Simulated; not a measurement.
⁹¹Zr nuclear quadrupole resonance in ZrO2

Cell: a measured structure from the Crystallography Open Database (COD) whose atoms were relaxed with PBE, the cell held.

Space group P2_1/c (No. 14); a = 5.0590, b = 5.2097, c = 5.1763 Å, β = 98.28°.

```
site  Wyckoff  site symmetry       x       y       z
  Zr       4e              1  0.2768  0.0398  0.2111
  O5       4e              1  0.0854  0.3647  0.3166
  O9       4e              1  0.4449  0.7606  0.4859
```

One atom of each set is listed.

Level of theory: DFT, PBE, plane waves and PAW (field gradients read without the response of the frozen cores, which leaves them typically 4 to 6 % off), scalar-relativistic, 420 eV cutoff, Γ-centred 4×4×4 k-points, Fermi–Dirac smearing 0.02 eV.

⁹¹Zr: I = 5/2, Q = -176.0 mb (year-2017 value). Static lattice, zero field.

Task: The simulated lines lie at 5.19, 9.17 MHz. What are |C_Q|, η and |V_zz| at Zr?

Result: For I = 5/2 and η = 0 the lines are 3|C_Q|/20 and twice that; η pulls their ratio below 2. Here |C_Q| = 31.2 MHz, η = 0.33 and |V_zz| = 7.33 × 10²¹ V/m². The calculation gives V_zz positive; the lines don't show the sign. The site has 7 O at 2.03–2.21 Å.

At this cell the PBE pressure is 11 GPa, so with PBE the cell would grow if it were relaxed. The entry's cell may itself be off. Without spin–orbit coupling (the program notes it for Zr) the gradients can shift by some per cent, and by up to a factor of two, as the program warns.

The relaxation (4 steps) took 34 s of wall time (34 s of CPU time) and 0.55 GiB at its peak, on 1 thread of Intel Xeon Platinum 8488C (Sapphire Rapids) (x86_64; 16 cores open to the job, memory cap 3.0 GiB, no GPU), a shared host with a load of 0.5 a core.
